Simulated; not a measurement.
## HfS on a mismatched substrate

These are results of an electronic-structure code, DFT PBE, scalar-relativistic, plane waves, PAW, not measurements. Settings: 420 eV cutoff, 15×15×12 k-mesh, Gaussian smearing of 0.10 eV, no spin polarisation.

Reference structure (relaxed):

```yaml
crystal:
  lattice:
    - [3.39806, 0.00000, 0.00000]
    - [-1.69903, 2.94281, 0.00000]
    - [0.00000, 0.00000, 3.45186]
  atoms:
    - { symbol: Hf, position: [0.00000, 0.00000, 0.00000] }
    - { symbol: S, position: [0.66667, 0.33333, 0.50000] }
```

The a-b plane is strained alike in both directions, as on a substrate, while c and the atoms relax within the symmetry that the strain leaves. Stress is positive in compression; energies are free energies at the smearing used, per atom. In a metal the modulus and the response of c depend on the k mesh and the smearing, and in simple metals such as Al they can be off by tens of per cent.

Spin–orbit coupling is left out, which can shift energies with elements as heavy as these.

```csv
strain (%),c (Å),σ in plane (GPa),ΔE (meV/atom)
-3.0,3.5342,8.13,25.01
-2.0,3.5068,5.18,10.78
-1.0,3.4795,2.46,2.62
+0.0,3.4519,0.00,0.00
+1.0,3.4260,-2.39,2.59
+2.0,3.4020,-4.70,10.28
+3.0,3.3789,-6.85,22.83
```

Q: Get the biaxial modulus twice, from the stresses and from the energies of the innermost pair.

A: From stress: M = −Δσ/Δε = (2.46 − (-2.39)) / 0.020 = 243 GPa. Two in-plane directions each store σε/2, so the energy density is Mε²: M = (mean ΔE)/(V ε²) = 2.60 meV / (17.259 Å³ × 0.010²) × 0.16022 GPa Å³/meV = 241 GPa. The two agree.

Q: How well does Mε², with M from the stresses, predict the outermost points?

A: 23.5 meV predicted against 25.0 computed at -3.0 %; 23.5 meV predicted against 22.8 computed at +3.0 %. Compression costs more than stretching, the usual sign of bonds that stiffen as they shorten.

Q: How does c respond, and up to what thickness can a film with 1 % or 2 % misfit stay coherent on a thick substrate?

A: c answers with ε_c = −0.78 ε. In an isotropic solid that ratio is 2ν/(1 − ν), so ν = r/(2 + r) = 0.28. A film of thickness h stores Mε²h per area, 24.3 mJ/m² per nm at 1 %. The Matthews–Blakeslee balance for pure edge misfit dislocations, h = b/(8πf(1 + ν)) × (ln(h/b) + 1), with b taken as the in-plane vector a = 3.40 Å, solved by iteration, gives 3.5 nm at f = 1 % and 1.2 nm at 2 %. This is an isotropic estimate in which the moduli cancel; the real Burgers vector, glide system, anisotropy and slow kinetics can shift it by a factor of a few, mostly upward.

Wall times with 2 atoms in the input, where recorded: PBE single point, 16 s; PBE cell relaxation (6 runs), 57 to 67 s each. They ran on one thread (processor not recorded). Each time covers all that its run computed. The program was a development build.
